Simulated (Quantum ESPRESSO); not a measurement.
# MoPt (P-6m2) in Quantum ESPRESSO: notebook, part 2 of 2

Quantum ESPRESSO 7.5. Earlier steps stand in the parts before.

**3. Relaxation of cell and atoms, PBEsol, target pressure 30 GPa, at which the enthalpy is minimised**

Input file pw.in:

```
&CONTROL
  calculation = 'vc-relax'
  prefix = 'pwscf'
  outdir = './tmp'
  pseudo_dir = './pseudo'
  tprnfor = .true.
  tstress = .true.
  disk_io = 'low'
  nstep = 40
  forc_conv_thr = 0.0004
  etot_conv_thr = 1d-05
/
&SYSTEM
  ibrav = 0
  A = 2.82147473
  nat = 2
  ntyp = 2
  ecutwfc = 52
  ecutrho = 414
  nbnd = 22
  occupations = 'smearing'
  smearing = 'fd'
  degauss = 0.00367493
/
&ELECTRONS
  conv_thr = 4d-10
  electron_maxstep = 120
  mixing_beta = 0.5
/
&IONS
  ion_dynamics = 'bfgs'
/
&CELL
  cell_dynamics = 'bfgs'
  press = 300
  press_conv_thr = 0.3
/
ATOMIC_SPECIES
Pt   195.0840 pt_pbesol_v1.4.uspp.F.UPF
Mo    95.9500 mo_pbesol_v1.uspp.F.UPF
CELL_PARAMETERS alat
   0.9999999991    0.0000000000    0.0000000000
  -0.4999999995    0.8660254030    0.0000000000
   0.0000000000    0.0000000000    1.6045112692
ATOMIC_POSITIONS alat
Pt    -0.0000000001    0.5773502687    0.8022556346
Mo     0.4999999996    0.2886751343    0.0000000000
K_POINTS automatic
11 11 6 0 0 0
```

Potentials or basis: GBRV 1.5 PBEsol.

Run with:

```console
> OMP_NUM_THREADS=1 mpirun -n 2 pw.x -nk 2 -in pw.in > pw.out
```

pw.out:

```text
This program is part of the open-source Quantum ESPRESSO suite
     for quantum simulation of materials; please cite
[... 13 lines left out ...]
     --------------------
     sticks:   dense  smooth     PW     G-vecs:    dense   smooth      PW
     Sum         817     421    121                29959    10719    1809

     Using Slab Decomposition

     bravais-lattice index     =            0
     lattice parameter (alat)  =       5.3318  a.u.
     unit-cell volume          =     210.6195 (a.u.)^3
     number of atoms/cell      =            2
     number of atomic types    =            2
     number of electrons       =        30.00
     number of Kohn-Sham states=           22
     kinetic-energy cutoff     =      52.0000  Ry
     charge density cutoff     =     414.0000  Ry
     scf convergence threshold =      4.0E-10
     mixing beta               =       0.5000
     number of iterations used =            8  plain     mixing
     energy convergence thresh.=      1.0E-05
     force convergence thresh. =      4.0E-04
     press convergence thresh. =      3.0E-01
     Exchange-correlation= SLA  PW   PSX  PSC
                           (   1   4  10   8   0   0   0)
     nstep                     =           40

     celldm(1)=   5.331815  celldm(2)=   0.000000  celldm(3)=   0.000000
     celldm(4)=   0.000000  celldm(5)=   0.000000  celldm(6)=   0.000000

     crystal axes: (cart. coord. in units of alat)
               a(1) = (   1.000000   0.000000   0.000000 )
               a(2) = (  -0.500000   0.866025   0.000000 )
[... 310 lines left out ...]
    17.8858  20.6782  20.6782  22.1785  22.4866  22.4866  24.2677  24.2677
    25.3668  27.6386  27.6386  34.7999  38.5615  40.5717

          k = 0.0000-0.0000 0.1077 (  1153 PWs)   bands (ev):

   -35.9058 -28.7078 -28.2641 -28.2641 -10.1687  -9.1367  -9.1367  15.0059
    18.0429  20.6304  20.6304  21.9588  22.3987  22.3987  24.4767  24.4767
    24.4842  27.6599  27.6599  36.0078  38.0886  40.8391

          k = 0.0000-0.0000 0.2153 (  1171 PWs)   bands (ev):

   -35.9094 -28.6975 -28.2641 -28.2641 -10.2029  -9.1373  -9.1373  15.5922
    18.5387  20.5527  20.5527  21.2261  22.2125  22.2125  23.0553  24.9514
    24.9514  27.6261  27.6261  37.5380  38.7094  39.8755

          k =-0.0000 0.0000-0.3230 (  1194 PWs)   bands (ev):

   -35.9112 -28.6924 -28.2640 -28.2640 -10.2200  -9.1376  -9.1376  15.9259
    19.1451  20.3517  20.5215  20.5215  22.1172  22.1172  22.5381  25.2288
    25.2288  27.5568  27.5568  38.0916  38.1369  41.9247

          k = 0.0000 0.1098 0.0000 (  1154 PWs)   bands (ev):
[... 355 lines left out ...]
   -35.6090 -28.6551 -28.6344 -28.5599 -10.3622 -10.0660  -9.8916  18.8489
    18.9760  19.5812  19.9403  20.6795  23.0308  23.7490  24.7588  25.5582
    27.7940  31.6368  33.7550  34.1788  35.9330  37.2884

     the Fermi energy is    25.1766 ev

!    total energy              =    -349.90744031 Ry
     estimated scf accuracy    <          8.3E-13 Ry
     smearing contrib. (-TS)   =      -0.00069821 Ry
     internal energy E=F+TS    =    -349.90674210 Ry

     The total energy is F=E-TS. E is the sum of the following terms:
     one-electron contribution =     -24.95389089 Ry
     hartree contribution      =      38.77678984 Ry
     xc contribution           =     -76.18088781 Ry
     ewald contribution        =    -287.54875324 Ry

     convergence has been achieved in  13 iterations

     negative rho (up, down):  1.716E-01 0.000E+00

     Forces acting on atoms (cartesian axes, Ry/au):

     atom    1 type  1   force =     0.00000000    0.00000000    0.00000000
     atom    2 type  2   force =    -0.00000000   -0.00000000   -0.00000000

     Total force =     0.000000     Total SCF correction =     0.000000

     Computing stress (Cartesian axis) and pressure

     negative rho (up, down):  1.716E-01 0.000E+00
          total   stress  (Ry/bohr**3)                   (kbar)     P=      299.79
   0.00203818  -0.00000000   0.00000000          299.83       -0.00        0.00
  -0.00000000   0.00203818  -0.00000000           -0.00      299.83       -0.00
   0.00000000   0.00000000   0.00203744            0.00        0.00      299.72

=------------------------------------------------------------------------------=
   JOB DONE.
=------------------------------------------------------------------------------=
```

Run time: 58 s. Hardware: 2 MPI ranks of Intel Xeon 6975P-C (Granite Rapids), shared host; peak memory 0.24 GiB.

Results:

```yaml
Free_energy: -4760.7333 eV
Relaxed_volume: 13.75 Å³/atom
Relaxed_cell: a = 2.697 Å, b = 2.697 Å, c = 4.368 Å, α = 90.00°, β = 90.00°, γ = 120.00°
Space_group_after_relaxing_to_0.05_Å: P-6m2 (No. 187)
Energy_change_on_relaxing_the_enthalpy_is_what_falls: +78.5 meV/atom
Ionic_steps: 6
Pressure_after_relaxing: 30.0 GPa
Band_gap_on_the_k_mesh: none (metal or under the smearing width)
```

The path:
```csv
step,energy change (eV),largest force (eV/Å),pressure (GPa),volume (Å³)
1,0.0000,0.0000,-11.49,31.21
2,0.9623,0.0000,79.10,25.06
3,0.0694,0.0000,21.94,28.05
4,0.1430,0.0000,28.81,27.58
5,0.1576,0.0000,30.04,27.50
6,0.1570,0.0000,29.99,27.51
```

Final structure:
```
Pt Mo
1.0
     2.69655    0.00000    0.00000
    -1.34828    2.33528    0.00000
     0.00000    0.00000    4.36796
Pt Mo
1 1
Direct
  0.33333 0.66667 0.50000
  0.66667 0.33333 0.00000
```

Levels at points of the mesh, in eV from the Fermi level:
```csv
k point,band 11,band 12,band 13,band 14,band 15,band 16,band 17,band 18,band 19,band 20
"(0.00, 0.00, 0.00)",-4.50,-3.00,-2.69,-2.69,-0.91,-0.91,0.19,2.46,2.46,9.62
"(0.00, 0.00, -0.50)",-4.66,-4.66,-3.06,-3.06,-2.64,0.05,0.05,2.38,2.38,12.91
```

The run has no spin-orbit coupling, so splittings on Pt are missing.
